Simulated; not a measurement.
Crystal: LaC2.

```xyz
3
Lattice="-1.9670 1.9670 3.2860 1.9670 -1.9670 3.2860 1.9670 1.9670 -3.2860" Properties=species:S:1:pos:R:3 pbc="T T T"
La    0.0000    0.0000    0.0000
C     0.0000    0.0000    3.9235
C     0.0000    0.0000    2.6485
```

Base run:

| Quantity | Value |
| --- | --- |
| Program | unnamed code |
| Functional | LDA |
| Potentials or basis | built-in PAW |
| Cutoff | 420 eV |
| Density cutoff | 1680 eV |
| k mesh | 10 × 10 × 10 |
| Occupations | fermi-dirac, width 0.05 eV |
| Spin | no spin polarisation |

Its results: band gap on the k mesh none (metal or under the smearing width); pressure -3.8 GPa; largest force 0.778 eV/Å.

Question: After a change of settings the same cell gave: band gap on the k mesh none (metal or under the smearing width); pressure 6.0 GPa; largest force 0.799 eV/Å. Which change was it?
A. functional from LDA to BLYP
B. functional from LDA to r2SCAN; cutoff from 420 eV to 500 eV; density cutoff from 1680 eV to 2000 eV; k mesh from 10 × 10 × 10 to 6 × 6 × 6
C. functional from LDA to PBEsol
D. k mesh from 10 × 10 × 10 to 6 × 6 × 6

Answer: A.

BLYP binds less tightly than LDA, so the same cell stands under more pressure.

Caveats: the PAW data sets come from PBE, with cores solved anew for the run's functional, which leaves a small shift of forces and pressure; the potentials were made for another functional, which shifts forces and pressure (some runs).

Not every run made on this cell is shown here.

Time and hardware: 14 timed runs behind this (inputs of 3 atoms) needed 1.5 s to 5 min of wall time each (median 9.5 s), on 2 threads of various AMD EPYC, Arm Neoverse and Intel Xeon processors. Among them: PBEsol band structure, 1.5 s; BLYP band structure, 1.6 s; LDA band structure, 2.4 s; r2SCAN band structure, 9 s; LDA band structure with spin-orbit coupling, 9.9 s. Each time covers all that its run computed. The hosts were shared, and the program was a development build.
